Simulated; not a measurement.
The system is MnS.

```
Mn S
1.0
     0.00000    2.47346    2.47346
     2.47346    0.00000    2.47346
     2.47346    2.47346    0.00000
Mn S
1 1
Direct
  0.00000 0.00000 0.00000
  0.75000 0.75000 0.75000
```

The cell is a database's computed one.

Base run:

- Program: an electronic-structure code
- Functional: r2SCAN
- Potentials or basis: built-in PAW
- Cutoff: 500 eV (not typed: the program's choice for these potentials)
- k mesh: 9 × 9 × 9
- Occupations: fermi-dirac, width 0.05 eV
- Spin: collinear spin, ferromagnetic start
- Starting moments: [4.0, 0.0] μB
- Hubbard terms: Mn d U = 1 eV

Its results: band gap on the k mesh none (metal or under the smearing width); pressure 43.8 GPa; net moment 4.19 μB per cell; site moments Mn +3.50; S +0.06 μB.

After a change of settings the same cell gave: band gap on the k mesh none (metal or under the smearing width); pressure 49.8 GPa; net moment 4.39 μB per cell; site moments Mn +3.65; S +0.06 μB. Which change was it?
A. hubbard terms from Mn d U = 1 eV to none; hubbard projectors from ortho-atomic (the default) to none
B. hubbard terms from Mn d U = 1 eV to Mn d U = 2 eV
C. hubbard terms from Mn d U = 1 eV to Mn d U = 4 eV

B.

Caveats: the magnetic or orbital state may not be the lowest; the pressure on the cell as given is tens of GPa; a cell with one magnetic atom can't hold antiferromagnetic order, which such compounds often take; the PAW data sets come from PBE, with cores solved anew for the run's functional, which leaves a small shift of forces and pressure.

Runs at the PBE level aren't shown here.

Wall-clock times with 2 atoms in the input: r2SCAN+U band structure (7 runs), 5.5 to 14 s each; r2SCAN band structure, 6 s. They ran on 2 threads of AMD EPYC 9R45 (Zen 5). Launch command: `dft run input.yaml --threads 2 --pin off --max-ram 5632MiB --backend cpu --events-out ev --progress --plain --runs-dir out`. This isn't a like-for-like benchmark. The hosts were shared with other jobs. The program was a development build.
